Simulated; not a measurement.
Runs of the program on MnRh. Symmetry: P4/mmm, No. 123, tetragonal system. Conventional cell: a = 2.779 Å, b = 2.779 Å, c = 3.560 Å, α = 90.00°, β = 90.00°, γ = 90.00°. Around Rh (site symmetry 4/mmm) lie 8 Mn at 2.65 Å and 4 Rh at 2.78 Å. Around Mn (site symmetry 4/mmm) lie 8 Rh at 2.65 Å and 4 Mn at 2.78 Å.

```csv
task,level,cell,cutoff (eV),points for each segment of the path,gap on the mesh (eV),pressure (GPa),moment (μB),relaxed volume (Å³/atom)
single point,r2SCAN0,as given,500,-,none,9.2,3.82,-
relaxation of cell and atoms,HSE03,relaxed,420,-,none,0.0,(c),(b)
single point,r2SCANh,as given,500,-,none,5.5,3.74,-
relaxation of cell and atoms,HSEsol,relaxed,420,-,none,0.0,4.39,13.83
single point,HF,as given,420,-,none,39.3,4.14,-
band structure,HSEsol,as given,420,4,none,3.4,3.83,-
single point,r2SCAN50,as given,500,-,none,12.2,3.82,-
band structure,HSE03,as given,420,4,none,9.6,(a),-
```

Alike in all rows: potentials or basis built-in PAW; spin collinear, ferromagnetic start; k mesh 5 × 5 × 4; smearing fermi-dirac 0.05 eV; the mesh is coarse, so values aren't converged.

**Question.** Fill in the values left out.

**Answer.** (a) 3.84; (b) 14.78; (c) 5.09.

Caveats: all runs use coarse meshes; the magnetic or orbital state may not be the lowest; the PAW data sets come from PBE, with cores solved anew for the run's functional, which leaves a small shift of forces and pressure; the thresholds are loose for stress (some runs); the plane-wave basis is chosen anew once the cell has moved, so the energies of steps on either side of that aren't comparable (some runs); so large a pressure means that the cell lies far from this level's equilibrium, or that cutoff or potentials fall short (some runs); the starting moments weren't kept (some runs).

A k mesh can miss the band edges, and the runs leave out spin-orbit coupling on Rh.

A gap of «none» marks a metal or a gap under the smearing width.

Run times: 8 timed runs behind this (inputs of 2 atoms) took 26 s to 6.9 min of wall time each (median 69 s), on 2 threads of AMD EPYC 7R13 (Zen 3) or Arm Neoverse V1, plus one NVIDIA H100 GPU for 7 of the runs. Of these: r2SCAN0 single point, 26 s on one NVIDIA H100 GPU, with 2 threads; HSEsol band structure, 54 s on one NVIDIA H100 GPU, with 2 threads; HSE03 band structure, 79 s on one NVIDIA H100 GPU, with 2 threads; HSE03 cell relaxation, 6.9 min on one NVIDIA H100 GPU, with 2 threads. This isn't a like-for-like benchmark. The hosts were shared, so the times are rough. The program was a development build.
